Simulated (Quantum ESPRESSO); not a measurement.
Input of a Quantum ESPRESSO 7.5 run:

pw.in

```
&CONTROL
  calculation = 'scf'
  prefix = 'pwscf'
  outdir = './tmp'
  pseudo_dir = './pseudo'
  tprnfor = .true.
  tstress = .true.
  disk_io = 'low'
/
&SYSTEM
  ibrav = 0
  nat = 4
  ntyp = 2
  ecutwfc = 45
  ecutrho = 360
  nbnd = 35
  occupations = 'smearing'
  smearing = 'fd'
  degauss = 0.00367493
/
&ELECTRONS
  conv_thr = 8d-10
  electron_maxstep = 120
  mixing_beta = 0.5
/
ATOMIC_SPECIES
Pt   195.0840 pt_lda_v1.4.uspp.F.UPF
Al    26.9815 al_lda_v1.uspp.F.UPF
CELL_PARAMETERS angstrom
   3.8899317400    0.0000000000    0.0000000000
   0.0000000000    3.8899317400    0.0000000000
   0.0000000000    0.0000000000    3.8899317400
ATOMIC_POSITIONS crystal
Pt     0.5000000000    0.0000000000    0.5000000000
Pt     0.5000000000    0.5000000000    0.0000000000
Pt     0.0000000000    0.5000000000    0.5000000000
Al     0.0000000000    0.0000000000    0.0000000000
K_POINTS automatic
7 7 7 0 0 0
```

bands.in

```
&CONTROL
  calculation = 'bands'
  prefix = 'pwscf'
  outdir = './tmp'
  pseudo_dir = './pseudo'
  disk_io = 'low'
  verbosity = 'high'
/
&SYSTEM
  ibrav = 0
  nat = 4
  ntyp = 2
  ecutwfc = 45
  ecutrho = 360
  nbnd = 35
  occupations = 'smearing'
  smearing = 'fd'
  degauss = 0.00367493
/
&ELECTRONS
  conv_thr = 1d-08
  electron_maxstep = 120
  mixing_beta = 0.5
  diago_full_acc = .true.
  startingwfc = 'random'
/
ATOMIC_SPECIES
Pt   195.0840 pt_lda_v1.4.uspp.F.UPF
Al    26.9815 al_lda_v1.uspp.F.UPF
CELL_PARAMETERS angstrom
   3.8899317400    0.0000000000    0.0000000000
   0.0000000000    3.8899317400    0.0000000000
   0.0000000000    0.0000000000    3.8899317400
ATOMIC_POSITIONS crystal
Pt     0.5000000000    0.0000000000    0.5000000000
Pt     0.5000000000    0.5000000000    0.0000000000
Pt     0.0000000000    0.5000000000    0.5000000000
Al     0.0000000000    0.0000000000    0.0000000000
K_POINTS crystal
60
 0.0000000000  0.0000000000  0.0000000000 1
 0.0000000000  0.0714285714  0.0000000000 1
 0.0000000000  0.1428571429  0.0000000000 1
 0.0000000000  0.2142857143  0.0000000000 1
 0.0000000000  0.2857142857  0.0000000000 1
 0.0000000000  0.3571428571  0.0000000000 1
 0.0000000000  0.4285714286  0.0000000000 1
 0.0000000000  0.5000000000  0.0000000000 1
 0.0714285714  0.5000000000  0.0000000000 1
 0.1428571429  0.5000000000  0.0000000000 1
 0.2142857143  0.5000000000  0.0000000000 1
 0.2857142857  0.5000000000  0.0000000000 1
 0.3571428571  0.5000000000  0.0000000000 1
 0.4285714286  0.5000000000  0.0000000000 1
 0.5000000000  0.5000000000  0.0000000000 1
 0.4545454545  0.4545454545  0.0000000000 1
 0.4090909091  0.4090909091  0.0000000000 1
 0.3636363636  0.3636363636  0.0000000000 1
 0.3181818182  0.3181818182  0.0000000000 1
 0.2727272727  0.2727272727  0.0000000000 1
 0.2272727273  0.2272727273  0.0000000000 1
 0.1818181818  0.1818181818  0.0000000000 1
 0.1363636364  0.1363636364  0.0000000000 1
 0.0909090909  0.0909090909  0.0000000000 1
 0.0454545455  0.0454545455  0.0000000000 1
 0.0000000000  0.0000000000  0.0000000000 1
 0.0357142857  0.0357142857  0.0357142857 1
 0.0714285714  0.0714285714  0.0714285714 1
 0.1071428571  0.1071428571  0.1071428571 1
 0.1428571429  0.1428571429  0.1428571429 1
 0.1785714286  0.1785714286  0.1785714286 1
 0.2142857143  0.2142857143  0.2142857143 1
 0.2500000000  0.2500000000  0.2500000000 1
 0.2857142857  0.2857142857  0.2857142857 1
 0.3214285714  0.3214285714  0.3214285714 1
 0.3571428571  0.3571428571  0.3571428571 1
 0.3928571429  0.3928571429  0.3928571429 1
 0.4285714286  0.4285714286  0.4285714286 1
 0.4642857143  0.4642857143  0.4642857143 1
 0.5000000000  0.5000000000  0.5000000000 1
 0.4545454545  0.5000000000  0.4545454545 1
 0.4090909091  0.5000000000  0.4090909091 1
 0.3636363636  0.5000000000  0.3636363636 1
 0.3181818182  0.5000000000  0.3181818182 1
 0.2727272727  0.5000000000  0.2727272727 1
 0.2272727273  0.5000000000  0.2272727273 1
 0.1818181818  0.5000000000  0.1818181818 1
 0.1363636364  0.5000000000  0.1363636364 1
 0.0909090909  0.5000000000  0.0909090909 1
 0.0454545455  0.5000000000  0.0454545455 1
 0.0000000000  0.5000000000  0.0000000000 1
 0.5000000000  0.5000000000  0.0000000000 1
 0.5000000000  0.5000000000  0.0625000000 1
 0.5000000000  0.5000000000  0.1250000000 1
 0.5000000000  0.5000000000  0.1875000000 1
 0.5000000000  0.5000000000  0.2500000000 1
 0.5000000000  0.5000000000  0.3125000000 1
 0.5000000000  0.5000000000  0.3750000000 1
 0.5000000000  0.5000000000  0.4375000000 1
 0.5000000000  0.5000000000  0.5000000000 1
```

Potentials or basis: GBRV 1.5 LDA.

The run is started by

```console
$ OMP_NUM_THREADS=1 pw.x -in pw.in > pw.out
$ OMP_NUM_THREADS=1 pw.x -in bands.in > bands.out
```

**Question.** Estimate the pressure.

**Answer.** -8.4 GPa.

**Question.** Predict the band gap on the k mesh.

**Answer.** None (metal or under the smearing width).

Levels at the corners of the path, in eV from the Fermi level:
```
point  band 23  band 24  band 25  band 26  band 27  band 28
    Γ     0.17     0.17     0.17     0.61     0.61     0.61
    X    -2.19    -1.96    -0.75     0.61     3.86     5.64
    M    -2.53    -1.73    -1.58    -0.86     1.68     1.68
    Γ     0.17     0.17     0.17     0.61     0.61     0.61
    R    -1.79    -1.79    -0.43     0.15     0.15     0.15
    X    -2.19    -1.96    -0.75     0.61     3.86     5.64
    M    -2.53    -1.73    -1.58    -0.86     1.68     1.68
    R    -1.79    -1.79    -0.43     0.15     0.15     0.15
```

Caveat: spin-orbit coupling is left out, which moves the levels of the heavy elements.

The LDA band structure behind this (4 atoms in its input) needed 64 s of wall time on one thread of Arm Neoverse V2. The host was shared with other jobs, which can slow a run.
